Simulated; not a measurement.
A run of the program is set up as follows.

The input input.yaml:

```yaml
crystal:
  lattice:
    - [2.98806613, 0.0, 0.0]
    - [0.0, 2.98806613, 0.0]
    - [0.0, 0.0, 2.98806613]
  atoms:
    - { symbol: Ni, position: [0.0, 0.0, 0.0], spin: 1.0 }
    - { symbol: Ti, position: [0.5, 0.5, 0.5], spin: 1.0 }
kpoints:
  mp_grid: { grid: [9, 9, 9] }
scf:
  occupations: { method: fermi_dirac, width: 0.05 }
hamiltonian:
  xc: revpbe
  dispersion: d4
  pseudopotentials: { kind: all_electron, lapw: { basis_error: 0.001 } }
magnetization:
  spin_polarized: true
output:
  forces: true
  stress: true
relax:
  f_tol: 0.02
  max_steps: 60
  cell: {}
```

Potentials or basis: all-electron LAPW, scalar-relativistic.

Command:

```sh
$ dft run input.yaml --threads 2 --pin off --max-ram 6144MiB --backend cpu --events-out ev --progress --plain --runs-dir out
```

Q: Estimate the absolute moment.

A: 0.00 μB per cell.

Q: Predict the net moment.

A: 0.00 μB per cell.

Q: Estimate the space group after relaxing (to 0.05 Å).

A: Pm-3m (No. 221).

Step by step:
| step | energy change (eV) | largest force (eV/Å) | volume (Å³) |
| --- | --- | --- | --- |
| 1 | 0.0000 | 0.0000 | 26.68 |
| 2 | -0.0004 | 0.0000 | 26.81 |
| 3 | -0.0004 | 0.0000 | 26.82 |
| 4 | -0.0004 | 0.0000 | 26.82 |

Caveat: the starting moments weren't kept.

Timing: the revPBE+D4 cell relaxation behind this (2 atoms in its input) took 38 s of wall time on 2 threads of Arm Neoverse V1, with a peak memory of 0.44 GiB. The host was shared with other jobs. The program was a development build.
